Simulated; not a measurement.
## Relaxation of NbRh

Level of theory: DFT PBEsol, scalar-relativistic, plane waves, PAW. Settings: 420 eV cutoff, 12×18×12 k-mesh, Gaussian smearing of 0.10 eV, no spin polarisation.

What was changed: biaxial strain in the a-b plane, c and atoms relaxed: -1.5 %.

Command:

```bash
dft run input.yaml --threads 1 --pin off --max-ram 2560MiB --backend cpu --events-out ev --progress --plain --runs-dir out
```

Input:

```yaml
crystal:
  lattice:
    - [4.4492465723, 0.0, 0.0]
    - [0.0, 2.7609305162, 0.0]
    - [0.0, 0.0, 4.9080393288]
  atoms:
    - { symbol: Nb, position: [0.25, 0.0, 0.1950867668] }
    - { symbol: Nb, position: [0.75, 0.0, 0.8049132332] }
    - { symbol: Rh, position: [0.25, 0.5, 0.6866780072] }
    - { symbol: Rh, position: [0.75, 0.5, 0.3133219928] }
basis:
  ecutwfc: 420
kpoints:
  mp_grid: { grid: [12, 18, 12] }
hamiltonian:
  xc: pbesol
scf:
  occupations: { method: gaussian, width: 0.1 }
output:
  forces: true
  stress: true
  eigenvalues: true
relax:
  adjacent_minimum: "off"
  f_tol: 0.008
  max_steps: 40
  cell: { stress_tol: 0.015, fix: [a, b, gamma] }
```

F is the free energy. Steps run on the plane waves of an earlier cell, but the last one, and at times one on the way, on a freshly chosen basis, so a repeated geometry can differ a little in energy. The held parts of the cell keep their stress, so P needn't end at zero.

Steps:

| step | F − F(1) (eV) | largest force component (eV/Å) | V (Å³/atom) | P (GPa) |
| --- | --- | --- | --- | --- |
| 1 | 0.0000 | 0.131 | 15.073 | 5.89 |
| 2 | 0.0001 | 0.143 | 15.198 | 3.29 |
| 3 | -0.0047 | 0.004 | 15.133 | 4.59 |
| 4 | -0.0048 | 0.004 | 15.133 | 4.59 |

Relaxed structure:

```xyz
4
Lattice="4.4492 0.0000 0.0000 0.0000 2.7609 0.0000 0.0000 0.0000 4.9277" Properties=species:S:1:pos:R:3 pbc="T T T"
Nb    1.1123    0.0000    0.9451
Nb    3.3369    0.0000    3.9827
Rh    1.1123    1.3805    3.3694
Rh    3.3369    1.3805    1.5583
```

Symmetry: Pmma, No. 51, orthorhombic system. The conventional cell has a = 4.449 Å, b = 2.761 Å, c = 4.928 Å, α = 90.00°, β = 90.00°, γ = 90.00°. Around Nb (site symmetry mm2) lie 8 Rh at 2.69 to 2.86 Å and 4 Nb at 2.76 to 2.92 Å. Around Rh (site symmetry mm2) lie 8 Nb at 2.69 to 2.86 Å and 4 Rh at 2.76 to 2.87 Å.

The run converged. It took 3.6 min on 1 thread of Arm Neoverse V1, with other jobs on the host, peak memory 0.95 GiB.